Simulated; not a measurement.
# Fe: the effect of functional

Crystal: Fe.

```
Fe
1.0
    -1.42350    1.42350    1.42350
     1.42350   -1.42350    1.42350
     1.42350    1.42350   -1.42350
Fe
1
Direct
  0.00000 0.00000 0.00000
```

The cell isn't the ideal one: volume scaled by 0.96.

Alike in all runs:

| Item | Value |
| --- | --- |
| Program | unnamed code |
| Task | single point |
| Potentials or basis | all-electron LAPW, scalar-relativistic |
| Cutoff | 312 eV (chosen from the basis error) |
| Basis error allowed | 0.001 eV/atom |
| k mesh | 13 × 13 × 13 |
| Occupations | fermi-dirac, width 0.05 eV |
| Spin | collinear spin, ferromagnetic start |
| Starting moments | [3.0] μB |

```tsv
functional	pressure (GPa)	moment (μB)
LDA	?	?
PBEsol	-13.0	2.15
r2SCAN	4.3	2.65
```

Task: What does the run with functional LDA give?

Result: Pressure -21.0 GPa; moment 2.12 μB.

Time and hardware: 3 timed runs behind this needed 8.9 to 16 s of wall time each, on 2 threads of Intel Xeon Platinum 8259CL (Skylake/Cascade Lake). The hosts were shared with other jobs. The program was a development build.
